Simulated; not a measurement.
Li₂O: O vacancy

Method: DFT PBE, scalar-relativistic, plane waves, PAW. Settings: 420 eV cutoff, 2×2×2 k-mesh, shifted by half a step, Gaussian smearing of 0.01 eV, collinear spin in charge +1 alone.

Host crystal, relaxed:

```
Li O
1.0
     0.00000    2.31310    2.31310
     2.31310    0.00000    2.31310
     2.31310    2.31310    0.00000
Li O
2 1
Cartesian
  3.4697 3.4697 3.4697
  1.1566 1.1566 1.1566
  0.0000 0.0000 0.0000
```

Supercell of 48 atoms, rows in host cell vectors: -1 -1 3; -1 -1 -1; 3 -1 -1. Atoms relax at the host's cell, keeping the symmetry that the supercell leaves at the site. The cell is small, so energies carry finite-size errors of tenths of an eV. The host's Kohn–Sham gap is 4.98 eV. Atoms are taken from and returned to the elements' standard states. Charged cells are corrected for image charges with the computed static dielectric tensor (mean 7.8) and aligned with the host's potential at far atoms (alignment terms reach 0.49 eV; the program doubts the alignment in some charges, where it is up to 0.49 eV). No band-filling term is added, and the Fermi level counts from the host's valence band top.

Defect: O vacancy at (0.000, 0.000, 0.000) of the host cell.

(1) What is the formation energy of the neutral defect?

(2) Does the neutral defect carry a moment, and how do its surroundings relax?

(3) Charges +2, +1, 0 were computed. Which is stable where in the gap?

## Answers

(1) 6.61 eV.

(2) The neutral run had no spin polarisation, so a moment wasn't tested. The nearest neighbours before are 8 Li at 2.00 Å; after relaxation the atoms near the site are 8 Li at 2.08 Å; the largest move is 0.08 Å.

(3) Among the charges computed the stable one is +2 at the valence band top, changing to +1 at 1.13 eV, changing to 0 at 2.51 eV. Levels between neighbouring charges: (+2/+1) 1.13 eV, (+1/0) 2.51 eV.

Timing: 6 of the runs behind this needed 3.3 to 39 s of wall time each (median 12 s), on 1 to 4 threads of Arm Neoverse V1 (where recorded). Of these: PBE single point (48 atoms), 5.1 s on 4 threads; PBE relaxation (3 runs, 47 atoms), 11 to 37 s each on 4 threads. Each time covers all that its run computed. Some machines were shared with other jobs. The program was a development build.
